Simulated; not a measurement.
# Two inputs for Ge₅P₆O₂₅

This input was run with an electronic-structure code:

```yaml
crystal:
  lattice:
    - [3.997, 2.307669026, 8.29]
    - [-3.997, 2.307669026, 8.29]
    - [0.0, -4.6153380519, 8.29]
  atoms:
    - { symbol: Ge, position: [0.1752004834, 0.1752004834, 0.1752004834] }
    - { symbol: Ge, position: [0.8247995166, 0.8247995166, 0.8247995166] }
    - { symbol: Ge, position: [0.0, 0.0, 0.0] }
    - { symbol: Ge, position: [0.4309845435, 0.4309845435, 0.4309845435] }
    - { symbol: Ge, position: [0.5690154565, 0.5690154565, 0.5690154565] }
    - { symbol: P, position: [0.3831314372, 0.0659535238, 0.8223866571] }
    - { symbol: P, position: [0.8223866571, 0.3831314372, 0.0659535238] }
    - { symbol: P, position: [0.0659535238, 0.8223866571, 0.3831314372] }
    - { symbol: P, position: [0.6168685628, 0.9340464762, 0.1776133429] }
    - { symbol: P, position: [0.1776133429, 0.6168685628, 0.9340464762] }
    - { symbol: P, position: [0.9340464762, 0.1776133429, 0.6168685628] }
    - { symbol: O, position: [0.4453965619, 0.1820858339, 0.5859876113] }
    - { symbol: O, position: [0.5859876113, 0.4453965619, 0.1820858339] }
    - { symbol: O, position: [0.1820858339, 0.5859876113, 0.4453965619] }
    - { symbol: O, position: [0.5546034381, 0.8179141661, 0.4140123887] }
    - { symbol: O, position: [0.4140123887, 0.5546034381, 0.8179141661] }
    - { symbol: O, position: [0.8179141661, 0.4140123887, 0.5546034381] }
    - { symbol: O, position: [0.5667394531, 0.9015621199, 0.8728581543] }
    - { symbol: O, position: [0.8728581543, 0.5667394531, 0.9015621199] }
    - { symbol: O, position: [0.9015621199, 0.8728581543, 0.5667394531] }
    - { symbol: O, position: [0.4332605469, 0.0984378801, 0.1271418457] }
    - { symbol: O, position: [0.1271418457, 0.4332605469, 0.0984378801] }
    - { symbol: O, position: [0.0984378801, 0.1271418457, 0.4332605469] }
    - { symbol: O, position: [0.2661407034, 0.955595575, 0.8996582625] }
    - { symbol: O, position: [0.8996582625, 0.2661407034, 0.955595575] }
    - { symbol: O, position: [0.955595575, 0.8996582625, 0.2661407034] }
    - { symbol: O, position: [0.7338592966, 0.044404425, 0.1003417375] }
    - { symbol: O, position: [0.1003417375, 0.7338592966, 0.044404425] }
    - { symbol: O, position: [0.044404425, 0.1003417375, 0.7338592966] }
    - { symbol: O, position: [0.5, 0.5, 0.5] }
    - { symbol: O, position: [0.2637052458, 0.2270087868, 0.9049254803] }
    - { symbol: O, position: [0.9049254803, 0.2637052458, 0.2270087868] }
    - { symbol: O, position: [0.2270087868, 0.9049254803, 0.2637052458] }
    - { symbol: O, position: [0.7362947542, 0.7729912132, 0.0950745197] }
    - { symbol: O, position: [0.0950745197, 0.7362947542, 0.7729912132] }
    - { symbol: O, position: [0.7729912132, 0.0950745197, 0.7362947542] }
kpoints:
  mp_grid: { grid: [3, 3, 3] }
scf:
  occupations: { method: fermi_dirac, width: 0.02 }
hamiltonian:
  xc: rpbe
  pseudopotentials: { kind: paw }
output:
  forces: true
  stress: true
  populations: true
  efg:
    quadrupole_moments_barn: { Ge: -0.196, O: -0.02558 }
    contact_densities: true
```

It converged. Of its output the block on the nuclei alone is shown, without the SCF iterations, energies, forces and stress (one atom of each set):

```
--- PAW observables at the nuclei: V_zz in 10²¹ V/m², potentials from the cell's mean, atoms counted from 1 ---
  atom   1  Ge V_zz =    -0.655134   η = 0.0000   by run symmetry: allowed   C_q = +3.1049 MHz
            electrostatic potential = -4316.811474 V   contact ρ = 210313.683597 e/Å³
  atom   3  Ge V_zz =    -0.538904   η = 0.0000   by run symmetry: allowed   C_q = +2.5540 MHz
            electrostatic potential = -4316.968379 V   contact ρ = 210312.421254 e/Å³
  atom   4  Ge V_zz =    +0.287771   η = 0.0000   by run symmetry: allowed   C_q = -1.3638 MHz
            electrostatic potential = -4316.409032 V   contact ρ = 210324.375995 e/Å³
  atom   6  P  V_zz =    +2.664188   η = 0.6226   by run symmetry: allowed
            electrostatic potential = -1487.848468 V   contact ρ = 16022.786969 e/Å³
  atom  12  O  V_zz =   +13.468637   η = 0.4994   by run symmetry: allowed   C_q = -8.3306 MHz
            electrostatic potential = -618.910451 V   contact ρ = 2160.375369 e/Å³
  atom  18  O  V_zz =   +13.132716   η = 0.2053   by run symmetry: allowed   C_q = -8.1229 MHz
            electrostatic potential = -619.996041 V   contact ρ = 2159.374567 e/Å³
  atom  24  O  V_zz =   +12.289403   η = 0.3486   by run symmetry: allowed   C_q = -7.6013 MHz
            electrostatic potential = -620.021652 V   contact ρ = 2160.094545 e/Å³
  atom  30  O  V_zz =   +17.104329   η = 0.0000   by run symmetry: allowed   C_q = -10.5794 MHz
            electrostatic potential = -619.227505 V   contact ρ = 2158.160704 e/Å³
  atom  31  O  V_zz =   +11.248029   η = 0.5802   by run symmetry: allowed   C_q = -6.9571 MHz
            electrostatic potential = -619.782335 V   contact ρ = 2160.886387 e/Å³
```

Problem. Can these gradients be trusted, and how do they compare with a run on standard settings?

Solution. They agree with the standard run. Against the standard input the change is `hamiltonian.xc`: pbe → rpbe. A site carries the number of its first atom; V_zz in 10²¹ V/m².

```json
{"site": "Ge1", "V_zz standard": "-0.65", "η standard": "0.00", "V_zz here": "-0.66", "η here": "0.00"}
{"site": "Ge3", "V_zz standard": "-0.53", "η standard": "0.00", "V_zz here": "-0.54", "η here": "0.00"}
{"site": "Ge4", "V_zz standard": "0.29", "η standard": "0.00", "V_zz here": "0.29", "η here": "0.00"}
{"site": "P", "V_zz standard": "2.64", "η standard": "0.62", "V_zz here": "2.66", "η here": "0.62"}
{"site": "O12", "V_zz standard": "13.43", "η standard": "0.49", "V_zz here": "13.47", "η here": "0.50"}
{"site": "O18", "V_zz standard": "13.04", "η standard": "0.21", "V_zz here": "13.13", "η here": "0.21"}
{"site": "O24", "V_zz standard": "12.21", "η standard": "0.34", "V_zz here": "12.29", "η here": "0.35"}
{"site": "O30", "V_zz standard": "16.98", "η standard": "0.00", "V_zz here": "17.10", "η here": "0.00"}
{"site": "O31", "V_zz standard": "11.15", "η standard": "0.58", "V_zz here": "11.25", "η here": "0.58"}
```

The largest change of V_zz is on O30, from 16.98 to 17.10. In per cent, |V_zz| changes by +1 to +2 on Ge, +1 on P, 0 to +1 on O (all sites that start above 0.5). Its pressure is 7 GPa, against 3 GPa in the reference run.

Of two timed runs behind this (inputs of 36 atoms), the shorter took 21 s of wall time and the longer 61 s, on 4 threads of Arm Neoverse V1. Launch command: `dft run input.yaml --threads 4 --pin off --max-ram 8192MiB --backend cpu --events-out ev --progress --plain --runs-dir out`. The hosts were shared, and the program was a development build.
